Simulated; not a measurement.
The system is LaTe.

```
La Te
1.0
     0.00000    3.21800    3.21800
     3.21800    0.00000    3.21800
     3.21800    3.21800    0.00000
La Te
1 1
Direct
  0.00000 0.00000 0.00000
  0.50000 0.50000 0.50000
```

```yaml
Program: an electronic-structure code
Task: relaxation of cell and atoms
Functional: RPBE
Potentials_or_basis: built-in PAW
Cutoff: "420 eV (not typed: the program's choice for these potentials)"
k_mesh: 7 × 7 × 7
Occupations: fermi-dirac, width 0.05 eV
Spin: no spin polarisation
```

At the start: volume 33.32 Å³/atom.

Q: How do energy, volume and symmetry change on relaxing?

A: It ends after 5 steps and the volume is 35.11 Å³/atom (+5.4 %); space group Fm-3m (No. 225, to 0.05 Å).

Step by step:
```tsv
step	energy change (eV)	largest force (eV/Å)	volume (Å³)
1	0.0000	0.0000	66.65
2	-0.0185	0.0000	72.59
3	-0.0303	0.0000	70.42
4	-0.0305	0.0000	70.21
5	-0.0308	0.0000	70.21
```

Final structure:
```xyz
2
Lattice="0.0000 3.2744 3.2744 3.2744 0.0000 3.2744 3.2744 3.2744 0.0000" Properties=species:S:1:pos:R:3 pbc="T T T"
La    0.0000    0.0000    0.0000
Te    3.2744    3.2744    3.2744
```

Caveat: the plane-wave basis is chosen anew once the cell has moved, so the energies of steps on either side of that aren't comparable; the PAW data sets come from PBE, with cores solved anew for the run's functional, which leaves a small shift of forces and pressure.

Cost: the RPBE cell relaxation behind this (2 atoms in its input) took 2.6 s of wall time on 2 threads of Intel Xeon 6975P-C (Granite Rapids), with a peak memory of 0.44 GiB. Command: `dft run input.yaml --threads 2 --pin off --max-ram 5632MiB --backend cpu --events-out ev --progress --plain --runs-dir out`. The host was shared with other jobs. The program was a development build.
